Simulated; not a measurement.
## MoSe$_{2}$ at several levels of theory

One geometry, relaxed with PBE+D3(BJ), and single points on it; plane waves with PAW potentials, scalar-relativistic unless the row names spin-orbit coupling. Collinear spin, which adds to the cost, in r2SCAN (no moment survived); no spin polarisation in PBE+D3(BJ), LDA. Meshes are on the primitive cell of 3 atoms. Gaps are the least over mesh and band path; pressure is positive in compression. Smearing is Gaussian, 0.02 eV. Rows that don't name D3 lack it, which shows in their pressure.

```
CELL_PARAMETERS angstrom
1.64134 0.94763 6.33029
-1.64134 0.94763 6.33029
0.00000 -1.89526 6.33029
ATOMIC_POSITIONS crystal
Mo 0.33315 0.33315 0.33315
Se 0.75452 0.75452 0.75452
Se 0.57856 0.57856 0.57856
```

```json
{"level": "PBE+D3(BJ)", "cutoff (eV)": "420", "k mesh": "12×12×12", "gap (eV)": "0.74", "pressure (GPa)": "0.0", "rough cost with bands (core-min)": "2.6"}
```

Q: What do r2SCAN, LDA give on the same cell?

A:
```tsv
level	cutoff (eV)	k mesh	gap (eV)	pressure (GPa)	rough cost with bands (core-min)
r2SCAN	500	12×12×12	0.86	2.7	10
LDA	420	12×12×12	0.70	-3.6	2.5
```

This form isn't the usual stable structure of the compound.

Hardware used for the timed runs behind this: one thread of Arm Neoverse V1. The hosts were shared, and the program was a development build.
